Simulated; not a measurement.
The system is FeNi (Tetrataenite).

```
CELL_PARAMETERS angstrom
2.53300 0.00000 0.00000
0.00000 2.53300 0.00000
0.00000 0.00000 3.58200
ATOMIC_POSITIONS crystal
Ni 0.50000 0.50000 0.50000
Fe 0.00000 0.00000 0.00000
```

Base run:

| Item | Value |
| --- | --- |
| Program | unnamed code |
| Functional | PBEsol |
| Potentials or basis | all-electron LAPW, non-relativistic |
| Cutoff | 298 eV (chosen from the basis error) |
| Basis error allowed | 0.001 eV/atom |
| k mesh | 10 × 10 × 8 |
| Occupations | fermi-dirac, width 0.05 eV |
| Spin | collinear spin, ferromagnetic start |
| Starting moments | [1.0, 3.0] μB |

Its results: pressure -8.0 GPa; net moment 3.29 μB per cell; site moments Ni +0.65; Fe +2.71 μB.

Problem. The run is repeated on the same cell with these changes: potentials or basis from all-electron LAPW, non-relativistic to all-electron PAW datasets made for the crystal. What comes out?

Solution. Pressure -11.6 GPa; net moment 3.31 μB per cell; site moments Ni +0.70; Fe +2.69 μB.

Of two timed runs behind this (PBEsol band structure; inputs of 2 atoms), the shorter took 2.5 min of wall time and the longer 3.3 min, on 2 threads of Intel Xeon at 2.5 GHz (Skylake/Cascade Lake). The hosts were shared, so the times are rough. The program was a development build.
